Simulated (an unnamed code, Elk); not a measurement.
Core levels of TbRh

```
Tb Rh
1.0
     3.42012    0.00000    0.00000
     0.00000    3.42012    0.00000
     0.00000    0.00000    3.42012
Tb Rh
1 1
Direct
  0.50000 0.50000 0.50000
  0.00000 0.00000 0.00000
```

Atom numbers follow the list: Tb1, Rh2.

Structure from Materials Project entry mp-11561 (possibly hypothetical), not relaxed further.

Where the f shell is localised, expect the real compound to differ from this run without U.

Runs of this kind can end on a higher state of the open shell or of the magnetic order, so this needn't be the ground state of the method.

Theory: DFT, PBE, all-electron APW+lo, Dirac cores, scalar-relativistic bands in Elk 11.2.3 with local patches.

Numerical set-up: a Γ-centred 10×10×10 k mesh, Fermi–Dirac smearing of 0.0272 eV, R·Kmax = 8 on the mean sphere radius, lmax = 10, spin-polarised from start moments Tb1 up, ending with a cell moment of 5.92 μB; the unnamed code's LAPW agrees with Elk's plain run of this crystal in finding no gap and within 0.2 μB a magnetic atom in the moment (where the two part, Elk's levels and gaps are left out).

Levels are Kohn–Sham eigenvalues in eV below the Fermi level. Cores are solved by the Dirac equation on point nuclei, without Breit or QED terms; the bands are scalar-relativistic. These are initial-state values: measured binding energies are usually larger (except deep s levels of the heaviest atoms), while splittings and shifts carry over better.

Tb1 (sphere radius 2.68 bohr, 63.02 e inside): 1s 51805.7, 2s 8583.1, 2p1/2 8155.7, 2p3/2 7409.1, 3s 1904.16, 3p1/2 1718.50, 3p3/2 1564.38, 3d3/2 1244.85, 3d5/2 1211.24, 4s 377.06, 4p1/2 304.30, 4p3/2 269.88, 4d3/2 150.08, 4d5/2 143.84

**Question.** List the core levels of Rh2.

**Answer.** 1s 23022.6, 2s 3333.5, 2p1/2 3086.0, 2p3/2 2941.4, 3s 592.24, 3p1/2 495.40, 3p3/2 470.51, 3d3/2 299.12, 3d5/2 294.21.

**Question.** What are the spin–orbit splittings of the core shells of Tb1?

**Answer.** 2p 746.6 eV, 3p 154.1 eV, 3d 33.6 eV, 4p 34.4 eV, 4d 6.2 eV.

Wall times with 2 atoms in the input: unnamed code, 9.2 min on one thread of Arm Neoverse V2. Some hosts were shared with other jobs. The unnamed code was a development build.
